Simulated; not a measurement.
Crystal: NiI2.

```
CELL_PARAMETERS angstrom
1.94600 1.12352 6.54467
-1.94600 1.12352 6.54467
0.00000 -2.24705 6.54467
ATOMIC_POSITIONS crystal
I 0.75000 0.75000 0.75000
I 0.25000 0.25000 0.25000
Ni 0.00000 0.00000 0.00000
```

Base run:

* Program: an electronic-structure code
* Functional: PBE
* Potentials or basis: built-in PAW
* Cutoff: 420 eV (not typed: the program's choice for these potentials)
* k mesh: 8 × 8 × 8
* Occupations: fermi-dirac, width 0.05 eV
* Spin: no spin polarisation

Its results: band gap on the k mesh none (metal or under the smearing width); pressure -2.4 GPa; largest force 0.843 eV/Å.

Question: The run is repeated on the same cell with these changes: spin from no spin polarisation to collinear spin, random start. What comes out?

Answer: Band gap on the k mesh none (metal or under the smearing width); pressure -0.2 GPa; net moment 1.96 μB per cell; site moments I +0.22; Ni +1.28 μB; largest force 0.803 eV/Å.

Caveats: semilocal functionals often make such compounds metallic where correlation or magnetic order opens a gap, which also shifts bond lengths.

Of two timed runs behind this (PBE single point; inputs of 3 atoms), the shorter needed 5.6 s of wall time and the longer 20 s, on 2 threads of Arm Neoverse V1. The hosts were shared, and the program was a development build.
